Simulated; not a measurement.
Wanted: the native input for a run.

```
Task                : relaxation of cell and atoms
Functional          : PBEsol
Potentials or basis : all-electron LAPW, scalar-relativistic
Basis error allowed : 0.001 eV/atom
k mesh              : 9 × 9 × 7
Occupations         : fermi-dirac, width 0.05 eV
Spin                : collinear spin, ferromagnetic start
Starting moments    : [0.0, 4.0] μB
Target pressure     : 10 GPa
```

Crystal: MnPt.

```
Pt Mn
1.0
     2.83000    0.00000    0.00000
     0.00000    2.83000    0.00000
     0.00000    0.00000    3.66000
Pt Mn
1 1
Direct
  0.50000 0.50000 0.50000
  0.00000 0.00000 0.00000
```

These files were run (other wordings do the same):

input.yaml

```yaml
crystal:
  lattice:
    - [2.83, 0.0, 0.0]
    - [0.0, 2.83, 0.0]
    - [0.0, 0.0, 3.66]
  atoms:
    - { symbol: Pt, position: [0.5, 0.5, 0.5] }
    - { symbol: Mn, position: [0.0, 0.0, 0.0], spin: 4.0 }
kpoints:
  mp_grid: { grid: [9, 9, 7] }
scf:
  occupations: { method: fermi_dirac, width: 0.05 }
hamiltonian:
  xc: pbesol
  pseudopotentials: { kind: all_electron, lapw: { basis_error: 0.001 } }
magnetization:
  spin_polarized: true
output:
  forces: true
  stress: true
relax:
  f_tol: 0.01
  max_steps: 60
  cell: { p_target: 10 }
```

Potentials or basis: all-electron LAPW, scalar-relativistic.

Run with:

```bash
$ dft run input.yaml --threads 2 --pin off --max-ram 6144MiB --backend cpu --events-out ev --progress --plain --runs-dir out
```

It gave:

```yaml
Relaxed_volume: 13.59 Å³/atom
Relaxed_cell: a = 2.776 Å, b = 2.776 Å, c = 3.526 Å, α = 90.00°, β = 90.00°, γ = 90.00°
Space_group_after_relaxing_to_0.05_Å: P4/mmm (No. 123)
Energy_change_on_relaxing_the_enthalpy_is_what_falls: +14.3 meV/atom
Ionic_steps: 6
Pressure_after_relaxing: 10.0 GPa
Net_moment: 3.89 μB per cell
Absolute_moment: 3.97 μB per cell
Site_moments: Pt +0.37; Mn +3.47 μB
```

It took 110 s on 2 threads of Intel(R) Xeon(R) Platinum 8375C CPU @ 2.90GHz (Ice Lake) (shared host), peak memory 0.67 GiB.
